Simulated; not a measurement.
KBiF6: 41K NMR of the central transition

Cell: a Materials Project structure (computed, not necessarily an observed phase) whose atoms were relaxed with PBE, the cell held.

Space group P-4c2 (No. 116); a = 5.3850, c = 9.6137 Å.

```
site  Wyckoff  site symmetry       x       y       z
   K       2d           -4..  0.5000  0.5000  0.5000
  Bi       2a           2.22  0.0000  0.0000  0.2500
  F5       4f            ..2  0.7326  0.2674  0.2500
  F9       8j              1  0.1915  0.1900  0.3960
```

One atom of each set is listed.

Level of theory: DFT, PBE, plane waves and PAW, scalar-relativistic, 420 eV cutoff, Γ-centred 4×4×2 k-points, Fermi–Dirac smearing 0.02 eV.

41K has I = 3/2 and Q = 73.40 mb (Pyykkö 2018); at 11.7 T its Larmor frequency is ν₀ = 12.8 MHz. Only the quadrupole interaction is simulated: positions count from each site's isotropic chemical shift, and J coupling is left out, as are shift anisotropy and dipolar coupling, which fast spinning averages.

Simulated pattern of one K site (fast magic-angle spinning, Gaussian broadening 0.1 kHz):

(offset (kHz), height): (-4.717, 0), (-4.606, 0), (-4.496, 3), (-4.385, 4), (-4.274, 4), (-4.163, 4), (-4.052, 5), (-3.942, 5), (-3.831, 5), (-3.720, 5), (-3.609, 5), (-3.498, 5), (-3.388, 5), (-3.277, 5), (-3.166, 6), (-3.055, 6), (-2.944, 9), (-2.834, 68), (-2.723, 69), (-2.612, 47), (-2.501, 40), (-2.390, 36), (-2.280, 34), (-2.169, 32), (-2.058, 32), (-1.947, 31), (-1.836, 31), (-1.726, 31), (-1.615, 32), (-1.504, 33), (-1.393, 34), (-1.282, 36), (-1.172, 38), (-1.061, 42), (-0.950, 49), (-0.839, 61), (-0.728, 100), (-0.618, 66), (-0.507, 1), (-0.396, 0)

(1) Which |C_Q| and η does the pattern imply?

## Answers

(1) The pattern spans 3.88 kHz before broadening and its centre of gravity is at -1.81 kHz, which fixes P_Q; the places of the horns and steps fix η. That gives P_Q = 0.962 MHz, |C_Q| = 0.962 MHz and η = 0.00. The sign of C_Q can't be read from the pattern.

An axis of threefold or higher order runs through K, so V_zz lies along it and η is zero.

The relaxation (2 steps) took 46 s of wall time (46 s of CPU time) and 0.63 GiB at its peak, on 1 thread of Arm Neoverse V1 (aarch64; 8 cores open to the job, memory cap 2.5 GiB, no GPU), a shared host with a load of 0.3 a core.
